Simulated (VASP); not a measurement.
# KNbO3 (Pm-3m) in VASP: settings compared, part 2 of 2

VASP 6.6.1. The steps go on from the part before.

**3. Single point, LDA**

File run.py:

```python
from ase.calculators.vasp import Vasp
from ase.dft.bandgap import bandgap
from ase.spacegroup import crystal

atoms = crystal(
    ['Nb', 'K', 'O'],
    basis=[[0.5, 0.5, 0.5], [0.0, 0.0, 0.0], [0.5, 0.5, 0.0]],
    spacegroup=221,
    setting=1,
    cellpar=[4.02918278, 4.02918278, 4.02918278, 90.0, 90.0, 90.0],
    primitive_cell=True,
)
calc = Vasp(
    directory='calc',
    xc='lda',
    pp='LDA',
    setups='materialsproject',
    prec='Accurate',
    encut=520,
    ediff=1e-07,
    ismear=0,
    sigma=0.05,
    lreal=False,
    lasph=True,
    nelm=100,
    algo='Fast',
    isif=2,
    lwave=False,
    lcharg=False,
    kpts=[7, 7, 7],
    gamma=True,
)
atoms.calc = calc

print('energy (eV):', atoms.get_potential_energy())
print('free energy (eV):', atoms.get_potential_energy(force_consistent=True))
print('forces (eV/A):')
print(atoms.get_forces())
print('stress (eV/A^3, Voigt):', atoms.get_stress())
print('Fermi level (eV):', calc.get_fermi_level())
gap, top, bottom = bandgap(calc)
print('band gap (eV):', gap, 'from (spin, k, band)', top, 'to', bottom)
```

Potentials or basis: VASP PAW LDA potentials, release 64 (Nb_pv, K_sv, O).

Started as:

```sh
> python run.py
```

Log:

```text
energy (eV): -42.09618271
free energy (eV): -42.09618271
forces (eV/A):
[[0. 0. 0.]
 [0. 0. 0.]
 [0. 0. 0.]
 [0. 0. 0.]
 [0. 0. 0.]]
stress (eV/A^3, Voigt): [ 0.03499397  0.03499397  0.03499397 -0.          0.         -0.        ]
Fermi level (eV): 1.34544433
band gap (eV): 1.434 from (spin, k, band) (0, np.int64(19), np.int64(18)) to (0, np.int64(0), np.int64(19))
```

OUTCAR:

```text
ENCUT = 520.000000
   EDIFF = 1.00e-07
   PREC = Accurate
   ISIF = 2
   ISMEAR = 0
   NELM = 100
   LASPH = .TRUE.
   LREAL = .FALSE.

 ion  position               nearest neighbor table
   1  0.500  0.500  0.500-   3 2.01   4 2.01   5 2.01   3 2.01   5 2.01   4 2.01   2 3.49   2 3.49
                             2 3.49   2 3.49   2 3.49   2 3.49   2 3.49   2 3.49
   2  0.000  0.000  0.000-   3 2.85   4 2.85   5 2.85   4 2.85   5 2.85   3 2.85   4 2.85   4 2.85
                             3 2.85   5 2.85   5 2.85   3 2.85   1 3.49   1 3.49   1 3.49   1 3.49
   3  0.500  0.500  0.000-   1 2.01   1 2.01   2 2.85   2 2.85   2 2.85   2 2.85
   4  0.000  0.500  0.500-   1 2.01   1 2.01   2 2.85   2 2.85   2 2.85   2 2.85
   5  0.500  0.000  0.500-   1 2.01   1 2.01   2 2.85   2 2.85   2 2.85   2 2.85

  LATTYP: Found a simple cubic cell.
 ALAT       =     4.0291827800

  Lattice vectors:

 A1 = (   4.0291827800,   0.0000000000,   0.0000000000)
 A2 = (   0.0000000000,   4.0291827800,   0.0000000000)
 A3 = (   0.0000000000,   0.0000000000,   4.0291827800)

Analysis of symmetry for initial positions (statically):
[... 180 lines left out ...]
 cond. band min:       2.5348747367   @ k =   0.0000   0.0000   0.0000
 fundamental gap:      1.4339650067
 Fermi energy:         1.3454443319

 k-point     1 :       0.0000    0.0000    0.0000
  band No.  band energies     occupation
      1     -29.7848      2.00000
      2     -29.7848      2.00000
      3     -29.7848      2.00000
      4     -25.7529      2.00000
      5     -15.6924      2.00000
      6     -15.1928      2.00000
[... 509 lines left out ...]
     22       6.1502      0.00000
     23      10.0748      0.00000

------------------------ aborting loop because EDIFF is reached ----------------------------------------

  FORCE on cell =-STRESS in cart. coord.  units (eV):
  Direction    XX          YY          ZZ          XY          YZ          ZX
  --------------------------------------------------------------------------------------
  -------------------------------------------------------------------------------------
  Total       -2.2889900     -2.2889900     -2.2889900      0.0000000      0.0000000     -0.0000000
  in kB      -56.0665162    -56.0665162    -56.0665162      0.0000000      0.0000000     -0.0000000
  external PRESSURE =     -56.0665162 kB  Pullay stress =       0.0000000 kB

 VOLUME and BASIS-vectors are now :
 -----------------------------------------------------------------------------
  energy-cutoff  :      520.00
  volume of cell :       65.41
      direct lattice vectors                 reciprocal lattice vectors
     4.029182780  0.000000000  0.000000000     0.248189287  0.000000000  0.000000000
     0.000000000  4.029182780  0.000000000     0.000000000  0.248189287  0.000000000
     0.000000000  0.000000000  4.029182780     0.000000000  0.000000000  0.248189287

 POSITION                                       TOTAL-FORCE (eV/Angst)
 -----------------------------------------------------------------------------------
      2.01459      2.01459      2.01459         0.000000      0.000000      0.000000
      0.00000      0.00000      0.00000         0.000000      0.000000      0.000000
      2.01459      2.01459      0.00000         0.000000      0.000000      0.000000
      0.00000      2.01459      2.01459         0.000000      0.000000      0.000000
      2.01459      0.00000      2.01459         0.000000      0.000000      0.000000
 -----------------------------------------------------------------------------------
    total drift:                                0.000000      0.000000     -0.000000

  FREE ENERGIE OF THE ION-ELECTRON SYSTEM (eV)
  ---------------------------------------------------
  free  energy   TOTEN  =       -42.0961827095 eV

  energy  without entropy=      -42.0961827095  energy(sigma->0) =      -42.09618271
```

INCAR:

```text
ENCUT = 520.000000
SIGMA = 0.050000
EDIFF = 1.00e-07
ALGO = Fast
PREC = Accurate
ISIF = 2
ISMEAR = 0
NELM = 100
LASPH = .TRUE.
LCHARG = .FALSE.
LWAVE = .FALSE.
LREAL = .FALSE.
```

Results:

```
Free energy            : -42.0962 eV
Pressure               : -5.6 GPa
Band gap on the k mesh : 1.43 eV, indirect (least direct gap 1.94 eV)
```

Levels at points of the mesh, in eV from the valence-band top:
```
           k point  band 17  band 18  band 19  band 20  band 21  band 22
(0.00, 0.00, 0.00)    -0.51    -0.51    -0.51     1.43     1.43     1.43
```

Caveat: an odd mesh through Γ misses points on the zone boundary, where band edges often lie.

**4. Single point, PBEsol+D4+U**

File run.py:

```python
from ase import Atoms
from ase.calculators.vasp import Vasp
from ase.dft.bandgap import bandgap

atoms = Atoms(
    ['Nb', 'K', 'O', 'O', 'O'],
    cell=[[4.02918278, 0.0, 0.0], [0.0, 4.02918278, 0.0], [0.0, 0.0, 4.02918278]],
    scaled_positions=[[0.5, 0.5, 0.5], [0.0, 0.0, 0.0], [0.5, 0.5, 0.0], [0.5, 0.0, 0.5], [0.0, 0.5, 0.5]],
    pbc=True,
)
calc = Vasp(
    directory='calc',
    xc='pbesol',
    pp='PBE',
    setups='minimal',
    prec='Accurate',
    encut=500,
    ediff=1e-06,
    ismear=0,
    sigma=0.01,
    lreal=False,
    lasph=True,
    nelm=100,
    algo='Normal',
    isif=2,
    lwave=False,
    lcharg=False,
    lmaxmix=4,
    ldautype=2,
    ldauprint=1,
    ivdw=13,
    ldau_luj={'Nb': {'L': 2, 'U': 8, 'J': 0}},
    kpts=[7, 7, 7],
    gamma=True,
)
atoms.calc = calc

print('energy (eV):', atoms.get_potential_energy())
print('free energy (eV):', atoms.get_potential_energy(force_consistent=True))
print('forces (eV/A):')
print(atoms.get_forces())
print('stress (eV/A^3, Voigt):', atoms.get_stress())
print('Fermi level (eV):', calc.get_fermi_level())
gap, top, bottom = bandgap(calc)
print('band gap (eV):', gap, 'from (spin, k, band)', top, 'to', bottom)
```

Potentials or basis: VASP PAW PBE potentials, release 64 (Nb_pv, K_pv, O).

Started as:

```sh
> python run.py
```

Results (log left out):

| Property | Result |
| --- | --- |
| Free energy | -33.6004 eV |
| Pressure | 6.1 GPa |
| Band gap on the k mesh | 2.52 eV, indirect (least direct gap 3.15 eV) |
| Dispersion energy per atom | -0.095 eV |

Levels at points of the mesh, in eV from the valence-band top:
```
           k point  band 14  band 15  band 16  band 17  band 18  band 19  band 20  band 21  band 22
(0.00, 0.00, 0.00)    -0.98    -0.98    -0.63    -0.63    -0.63     2.52     2.52     2.52     5.28
```

Eigenvalues of the final occupation matrices:
```tsv
site	spin	trace	eigenvalues
site 1 d	1	0.93	0.12 0.12 0.12 0.28 0.28
site 1 d	2	0.93	0.12 0.12 0.12 0.28 0.28
```

Caveat: the PAW data sets were made with another functional, which shifts forces and pressure a little; an odd mesh through Γ misses points on the zone boundary, where band edges often lie.

**5. Summary**

| level | potentials or basis | U | cutoff (eV) | smearing | further INCAR settings | gap on the mesh (eV) | pressure (GPa) |
| --- | --- | --- | --- | --- | --- | --- | --- |
| LDA | VASP PAW LDA potentials, release 64 (Nb_pv, K_sv, O) | - | 520 | gaussian 0.05 eV | ALGO = Fast; EDIFF = 1e-07 | 1.43 | -5.6 |
| LDA | VASP PAW LDA potentials, release 64 (Nb_pv, K_sv, O) | - | 520 | gaussian 0.05 eV | ALGO = Fast; EDIFF = 1.00e-07 | 1.43 | -5.6 |
| PBEsol+D4+U | VASP PAW PBE potentials, release 64 (Nb_pv, K_pv, O) | Nb d U = 8 eV | 500 | gaussian 0.01 eV | ALGO = Normal; EDIFF = 1.00e-06 | 2.52 | 6.1 |

Alike in all rows: task single point; no spin polarisation; cell as given; k mesh 7 × 7 × 7.

Caveats: an odd mesh through Γ misses points on the zone boundary, where band edges often lie; the PAW data sets were made with another functional, which shifts forces and pressure a little (some runs).

Total energies depend on the potentials used, so only differences within one code and one set of settings carry meaning.
